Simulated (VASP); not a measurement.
Crystal: NaFeO2.

```
CELL_PARAMETERS angstrom
1.50900 0.87122 5.33705
-1.50900 0.87122 5.33705
0.00000 -1.74245 5.33705
ATOMIC_POSITIONS crystal
Fe 0.50000 0.50000 0.50000
Na 0.00000 0.00000 0.00000
O 0.23486 0.23486 0.23486
O 0.76514 0.76514 0.76514
```

The cell is a database's computed one.

Base run:

```yaml
Program: VASP 6.6.1
Functional: LDA
Potentials_or_basis: VASP PAW LDA potentials, release 64 (Fe, Na_pv, O)
Cutoff: 520 eV
k_mesh: 10 × 10 × 10
Occupations: gaussian, width 0.02 eV
Spin: collinear spin, ferromagnetic start
Starting_moments: "[3.0, 0.0, 0.0, 0.0] μB"
```

Its results: net moment 2.10 μB per cell; site moments Fe +1.99; Na +0.01; O +0.02 μB.

**Question.** The run is repeated on the same cell with these changes: further incar settings from ALGO = Fast; EDIFF = 1e-07; NBANDS = 46 to ALGO = Normal; EDIFF = 1e-06; NBANDS = 26. What comes out?

**Answer.** Net moment 2.38 μB per cell; site moments Fe +2.26; Na +0.01; O +0.05 μB.

Caveats: a cell with one magnetic atom can't hold antiferromagnetic order, which such compounds often take.

Timing: of two timed runs behind this (inputs of 4 atoms), the shorter needed 15 min of wall time and the longer 19 min, on one MPI rank of Intel Xeon 6975P-C (Granite Rapids). Launch command: `mpirun -np 1 vasp_std > vasp.out`. The hosts were shared with other jobs.
